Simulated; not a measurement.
**Zn₃CdS₄: how the k-point mesh moves the results**

Level of theory: DFT PBE, scalar-relativistic, plane waves, PAW.

```
Zn Cd S
1.0
     5.54994    0.06755    0.01890
     0.06755    5.52768    0.01489
     0.01890    0.01489    5.45180
Zn Cd S
3 1 4
Direct
  0.96077 0.51955 0.49852
  0.47905 0.99238 0.49358
  0.48663 0.49972 0.98387
  0.98962 0.99741 0.99067
  0.24088 0.26790 0.23875
  0.72980 0.72746 0.23166
  0.29171 0.73525 0.72134
  0.73211 0.25900 0.72463
```

```json
{"plane-wave cutoff": "420 eV", "occupation rule": "Gaussian smearing, 0.02 eV", "spin treatment": "unpolarised"}
```

The atoms stay fixed while the k-point mesh is varied. ΔE is the energy extrapolated to zero smearing, less that of the reference run (4×4×4). The cell was strained and its atoms displaced at random, so that forces don't vanish. The meshes are Γ-centred. Pressure is positive in compression.

Times are rough; the reference took 28 s on 2 threads of Arm Neoverse N1, with other jobs on the host, peak memory 0.51 GiB.

```json
{"mesh": "1×1×1", "ΔE (meV/atom)": "?", "P (GPa)": "?", "largest change of a force component (eV/Å)": "?", "gap on mesh (eV)": "?", "irreducible points": "?", "wall time (s)": "?"}
{"mesh": "2×2×2", "ΔE (meV/atom)": "22.4", "P (GPa)": "3.23", "largest change of a force component (eV/Å)": "0.033", "gap on mesh (eV)": "1.609", "irreducible points": "8", "wall time (s)": "4.2"}
{"mesh": "4×4×4", "ΔE (meV/atom)": "0.00", "P (GPa)": "3.02", "largest change of a force component (eV/Å)": "0.000", "gap on mesh (eV)": "1.622", "irreducible points": "36", "wall time (s)": "28"}
```

(1) Fill in the withheld rows.

Answers

(1) The withheld rows:

```csv
mesh,ΔE (meV/atom),P (GPa),largest change of a force component (eV/Å),gap on mesh (eV),irreducible points,wall time (s)
1×1×1,555,7.22,0.923,1.494,1,1.8
```